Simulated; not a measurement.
Field gradients of Al2Si2O7 from run to run

Cell of run 1: a computed structure from the Materials Project (it need not be an observed phase), atoms as given.

```cif
data_Al2Si2O7
_symmetry_space_group_name_H-M 'C2/c'
_symmetry_Int_Tables_number 15
_cell_length_a 6.8987
_cell_length_b 7.6520
_cell_length_c 9.3952
_cell_angle_alpha 90.000
_cell_angle_beta 111.471
_cell_angle_gamma 90.000
loop_
_atom_site_label
_atom_site_type_symbol
_atom_site_symmetry_multiplicity
_atom_site_Wyckoff_symbol
_atom_site_fract_x
_atom_site_fract_y
_atom_site_fract_z
Al Al 8 f 0.6757 0.0743 0.9786
Si Si 8 f 0.2607 0.7470 0.7046
O9 O 8 f 0.7866 0.9214 0.8943
O10 O 8 f 0.6076 0.0899 0.6053
O11 O 4 e 0.5000 0.3172 0.2500
O13 O 8 f 0.7185 0.2686 0.8661
```

One atom of each set is listed; the run and its k-mesh use a cell of 22 atoms with edges of 5.15, 5.15, 9.40 Å.

Relaxed positions (PBE, cell held):

Al (0.6771, 0.0737, 0.9786)
Si (0.2596, 0.7477, 0.7042)
O9 (0.7934, 0.9210, 0.8972)
O10 (0.6077, 0.0876, 0.6069)
O11 (0.5000, 0.3166, 0.2500)
O13 (0.7160, 0.2690, 0.8656)

All runs are DFT with the program (plane waves and PAW, scalar-relativistic unless spin–orbit coupling is named, Γ-centred meshes, Fermi–Dirac smearing where given) in this cell.

Run 1: PBE, gradients read without the response of the cores, atoms as given; 420 eV, 5×5×3 k-points, smearing 0.02 eV.
Run 2: PBE, gradients read without the response of the cores, atoms relaxed; 420 eV, 5×5×3 k-points, smearing 0.02 eV.
Run 3: r2SCAN, gradients read without the response of the cores, at the relaxed atoms; 500 eV, 5×5×3 k-points, smearing 0.02 eV.

| run | Si V_zz (η) | O9 V_zz (η) | O10 V_zz (η) | O11 V_zz (η) | O13 V_zz (η) |
| --- | --- | --- | --- | --- | --- |
| 1 | -1.81 (0.51) | 7.71 (0.30) | -6.60 (0.91) | 9.70 (0.24) | 6.11 (0.95) |
| 2 | ? | ? | ? | ? | ? |
| 3 | -1.94 (0.39) | 7.58 (0.36) | -6.42 (0.94) | 9.71 (0.28) | 6.12 (0.92) |

V_zz in 10²¹ V/m²; 5 of the 6 sets of like atoms are followed.

**Question.** Estimate the row of run 2.

**Answer.** Si: -1.91 (0.41); O9: 7.67 (0.34); O10: -6.50 (0.93); O11: 9.79 (0.27); O13: 6.17 (0.94). It lies nearest to run 3, from whose tensors on these sites it differs by 0.15 at most (largest principal value of the difference, on O9). Taken one at a time, the positions of the atoms (as given or relaxed) move the tensors on these sites by up to 0.29 (largest principal value of the change, on O10), the functional (r2SCAN with its higher cutoff) by 0.15 (O9).

In runs 1, 3 the atoms aren't at the calculated equilibrium (largest force 0.28, 0.33 eV/Å). The cell isn't the equilibrium one in run 1 (calculated pressure 7 GPa), and the entry's cell may itself be off.

Cost: 3 timed runs behind this (inputs of 22 atoms) needed 25 to 74 s of wall time each, on one thread of Intel Xeon Platinum 8488C (Sapphire Rapids). Launch command: `dft run input.yaml --threads 1 --pin off --max-ram 3072MiB --backend cpu --events-out ev --progress --plain --runs-dir out`. The hosts were shared with other jobs. The program was a development build.
